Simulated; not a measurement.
**Field gradients of LiH2ClO from run to run**

Cell of run 1: a structure deposited in the COD, ions relaxed with PBE at fixed cell.

Space group Cmcm (No. 63); a = 7.6259, b = 7.7107, c = 7.6592 Å.

```csv
site,Wyckoff,site symmetry,x,y,z
Li1,4b,2/m..,0.5000,0.0000,0.0000
Li3,4c,m2m,0.5000,0.3201,0.2500
H,16h,1,0.6006,0.6847,0.0714
Cl,8g,..m,0.2601,0.0304,0.2500
O,8f,m..,0.5000,0.7346,0.0072
```

One atom of each set is listed; the run and its k-mesh use a cell of 20 atoms with edges of 5.42, 5.42, 7.66 Å.

All runs are DFT with the program (plane waves and PAW, scalar-relativistic unless spin–orbit coupling is named, Γ-centred meshes, Fermi–Dirac smearing where given) in this cell.

Run 1: PBE, atoms relaxed; 420 eV, 4×4×3 k-points, smearing 0.02 eV.
Run 2: r2SCAN, at the relaxed atoms; 500 eV, 4×4×3 k-points, smearing 0.02 eV.
Run 3: PBE, gradients read without the response of the cores, at the relaxed atoms; 420 eV, 4×4×3 k-points, smearing 0.02 eV.

Question: What does each run give, and what moves the gradients most?

Answer: 

```
run  Li1 V_zz (η)   H V_zz (η)   Cl V_zz (η)     O V_zz (η)
  1  -0.21 (0.14)  3.40 (0.13)  -1.10 (0.80)  -13.40 (0.74)
  2  -0.21 (0.11)  3.31 (0.13)  -0.96 (0.78)  -13.82 (0.75)
  3  -0.21 (0.14)  3.40 (0.13)  -1.09 (0.79)  -13.76 (0.74)
```

V_zz in 10²¹ V/m²; 4 of the 5 sets of like atoms are followed. Against run 1, the gradient tensors on these sites move by at most 0.42 in run 2 (O), 0.36 in run 3 (O). Taken one at a time, the functional (r2SCAN with its higher cutoff) moves the tensors on these sites by up to 0.42 (largest principal value of the change, on O), the response of the cores by 0.36 (O).

With these PAW files V_zz is typically within 2 to 3 % of all-electron values, but misses above 10 % occur on Li. The lattice is static: at room temperature water may turn and average the couplings of its hydrogen. In run 2 the atoms aren't at the calculated equilibrium (largest force 0.52 eV/Å). The entry's hydrogen positions were far off; the other atoms hardly move on relaxation.

Run times: 3 timed runs behind this (inputs of 20 atoms) took 19 to 74 s of wall time each, on one thread of Intel Xeon Platinum 8375C (Ice Lake). Launch command: `dft run input.yaml --threads 1 --pin off --max-ram 2560MiB --backend cpu --events-out ev --progress --plain --runs-dir out`. The hosts were shared with other jobs. The program was a development build.
